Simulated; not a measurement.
How ZnS relaxes around defects on S sites

Host: ZnS (space group P6_3mc), a cell from the COD. Each run holds one defect in a supercell and relaxes the ions at the host's lattice; DFT with the program (plane waves and PAW, scalar-relativistic, PBE). Charged cells have a uniform background.

| defect | cell charge | atoms in the cell | neighbours in the host (Å) | after relaxing (Å) | change (%) | gap on the mesh (eV) |
| --- | --- | --- | --- | --- | --- | --- |
| vacancy | +2 | 31 | 4 Zn at 2.34 | 2.78–2.93 | +20.2 | 1.3 |
| N for S | -1 | 24 | 4 Zn at 2.34 | 1.98 | -15.5 | 1.7 |
| O for S | 0 | 32 | 4 Zn at 2.34 | 2.08–2.11 | -10.2 | 1.4 |
| P for S | -1 | 24 | 4 Zn at 2.34 | ? | ? | ? |
| Se for S | 0 | 32 | 4 Zn at 2.34 | 2.42 | +3.3 | 2.1 |
| Br for S | +1 | 32 | 4 Zn at 2.34 | 2.59–2.66 | +11.3 | 2.1 |
| Te for S | 0 | 32 | 4 Zn at 2.34 | 2.53–2.55 | +8.2 | 1.7 |

(1) Estimate the withheld values for P for S (-1).

Results:

(1) after relaxing (Å): 2.27; change (%): -3.0; gap on the mesh (eV): 1.5. The neighbours move outwards for vacancy (+2), Se for S, Br for S (+1) and Te for S. They move inwards for N for S (-1), O for S and P for S (-1). The widest shell is that of vacancy (+2) (+20.2 %), the tightest that of N for S (-1) (-15.5 %). Over the substituted atoms the rank correlation of the mean distance with the covalent radius of the new atom is 0.84; the charge of the cells differs too.

A straight line through the other 5 rows, mean distance = 1.520 + 0.786 × covalent radius (rms miss 0.09 Å), gives 2.36 Å for covalent radius = 1.07, inside the range of the rows; the run gives 2.27 Å, no farther from the line than the rows themselves.

The perfect cells hold 24 to 32 atoms, so the defects feel their images, and rows with different cells compare less closely. The atoms started on their sites, so minima off the site may be missed. Runs in which the defect rebuilt its surroundings (a neighbour moved by more than 0.75 Å, or the shell split) are left out, so the table shows the tamer cases.

Cost: 7 timed runs behind this (inputs of 24 to 32 atoms) took 1.8 to 8.7 min of wall time each (median 3.2 min), on one thread of various AMD EPYC, Arm Neoverse and Intel Xeon processors. Launch command: `dft run input.yaml --threads 1 --pin off --max-ram 3072MiB --backend cpu --events-out ev --progress --plain --runs-dir out`. The machines were shared, so the times are rough. The program was a development build.
